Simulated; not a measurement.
A series in volume per atom on AlIr

Periodic Kohn-Sham DFT of a crystal at fixed atoms; pressure and stress are positive in compression; the energy is the free energy less that of spherical unpolarised free atoms; site moments are those in the method's own spheres, positive along +z. The results are calculated, by an electronic-structure code.

Cell of the first row (space group Pm-3m, No. 221):
```
CELL_PARAMETERS angstrom
2.95410 0.00000 0.00000
0.00000 2.95410 0.00000
0.00000 0.00000 2.95410
ATOMIC_POSITIONS crystal
Al 0.00000 0.00000 0.00000
Ir 0.50000 0.50000 0.50000
```

Settings of every row: method all-electron LAPW; functional PBE; relativity scalar; k mesh 14x14x14; filling fermi-dirac; smearing width 0.05 eV; basis error target 0.5 meV/atom; nucleus gaussian.

Atom start moment: 0 on all atoms.

Limits: no spin-orbit coupling on heavy atoms; the cell comes from a prototype or a list of computed structures and needn't be the stable phase.

```
row  volume per atom (Å³)  pressure (GPa)  energy less free atoms (eV/atom)
  1                 12.89               ?                                 ?
  2                13.158          10.386                           -7.3994
  3                13.427           5.064                           -7.4123
  4                13.695            0.29                           -7.4167
  5                13.964          -3.988                           -7.4135
```

Question: what pressure and energy less free atoms should row 1 give?

Worked fit of pressure. Take u = (V_r/V)^(2/3) − 1 with V_r = 13.561 Å³ an atom, which is twice the finite (Eulerian) strain; such expansions in the strain, on which the Birch-Murnaghan equation of state is built, carry the rest volume and the bulk modulus. The shown rows have u = 0.02032, 0.00664, -0.00653, -0.01933. Least squares give pressure = 2.6122 + 361.583 × u + 1036.64 × u² GPa; a straight line predicts inner rows, each left out in turn, worse (root mean square 0.26 against 0.012 GPa). The rows lie off it by -0.002, 0.005, -0.005, 0.002 (root mean square 0.0038 GPa). The pressure vanishes at u = -0.0074, or V = 13.71 Å³ an atom, and there the bulk modulus at fixed shape and fractions is B = −V dP/dV = (2/3)(1 + u) dP/du = 229 GPa. The withheld row has u = 0.03441, so the fit gives 2.6122 + 361.583 × (0.03441) + 1036.64 × (0.03441)² = 16.282 GPa.

The calculation gave 16.321 GPa. The fit lies 0.039 GPa (0.19 % of the column's range) below it; its largest miss of a shown row is 0.005 GPa. This row lies beyond the range of the fit.

Worked fit of energy less free atoms. Take u = (V_r/V)^(2/3) − 1 with V_r = 13.561 Å³ an atom, which is twice the finite (Eulerian) strain; such expansions in the strain, on which the Birch-Murnaghan equation of state is built, carry the rest volume and the bulk modulus. The shown rows have u = 0.02032, 0.00664, -0.00653, -0.01933. Least squares give energy less free atoms = −7.4155 + 0.3331 × u + 22.588 × u² eV/atom; a straight line predicts inner rows, each left out in turn, worse (root mean square 0.0056 against 2.2e-05 eV/atom). All shown rows lie on it to the printed digit. Its lowest point lies at u = -0.0074, or V = 13.71 Å³ an atom, and the curvature there gives the bulk modulus at fixed shape and fractions, B = (4/9)(1 + u)² E″(u)/V = 231 GPa. The withheld row has u = 0.03441, so the fit gives −7.4155 + 0.3331 × (0.03441) + 22.588 × (0.03441)² = -7.3773 eV/atom.

The calculation gave -7.3771 eV/atom. The fit lies 0.0002 eV/atom (0.51 % of the column's range) below it; its largest miss of a shown row is 0.0000 eV/atom. This row lies beyond the range of the fit.

Timing: 5 timed runs behind this (inputs of 2 atoms) took 16 to 24 s of wall time each (median 18 s), on one thread of Intel Xeon Platinum 8581C (Emerald Rapids). Launch command: `dft run input.yaml --threads 1 --pin off --max-ram 2048MiB --backend cpu --events-out ev --progress --plain --runs-dir out`. The hosts were shared with other jobs. The program was a development build.
